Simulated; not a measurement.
**CdI2: what symmetry allows forces and stress to be**

```
CELL_PARAMETERS angstrom
4.13124 0.00000 0.00000
-2.06562 3.55875 0.01261
0.00000 0.02353 6.76195
ATOMIC_POSITIONS crystal
Cd 0.99124 0.98247 0.00648
I 0.33992 0.67985 0.24936
I 0.66884 0.33768 0.74416
```

These are results of DFT PBE, scalar-relativistic, plane waves, PAW, not measurements.

Settings: cutoff 420 eV, Γ-centred mesh 9×9×4 on the computed 3-atom cell, Gaussian smearing of 0.02 eV; no spin polarisation.

This distorted cell has space group Cm, with 2 operations.

Problem. Without a calculation: in which directions can each atom feel a force?

Solution. A force must be left unchanged by every operation that keeps its atom in place, so it lies in the space that those operations leave fixed. Atoms that the group maps onto each other feel forces of one size.
```tsv
atom	site symmetry	operations at the site	equivalent to atom	allowed force (Cartesian)
Cd1	m	2	1	in the plane normal to (1.00, 0.00, 0.00)
I2	m	2	2	in the plane normal to (1.00, 0.00, 0.00)
I3	m	2	3	in the plane normal to (1.00, 0.00, 0.00)
```

That leaves 6 independent force components of 9, tied by 2 conditions that the forces sum to zero, so 4 remain. A relaxation in this cell that keeps the symmetry moves the atoms in these directions alone.

Problem. And the stress tensor?

Solution. It must be invariant under the point group, which leaves 4 independent components: xz, xy vanish.

Problem. Do the computed values obey this?

Solution. Yes. Forces (eV/Å):
```
Cd1  0.000  0.274 -0.436
I2   0.000 -0.197  0.653
I3   0.000 -0.077 -0.218
```

Stress (GPa, compression positive, xx yy zz yz xz xy): 5.19 4.90 4.35 -0.25 0.00 0.00. The program imposes the same operations on density, forces and stress, so this confirms the analysis and is no independent test of the calculation.

  The cell holds layers, and where no dispersion correction was added their binding is poorly described.

Time and hardware: the PBE single point behind this (3 atoms in its input) took 38 s of wall time on one thread (processor not recorded). Command: `dft run input.yaml --threads 1 --pin off --max-ram 1331MiB --backend cpu --events-out ev --progress --plain --runs-dir out`. The program was a development build.
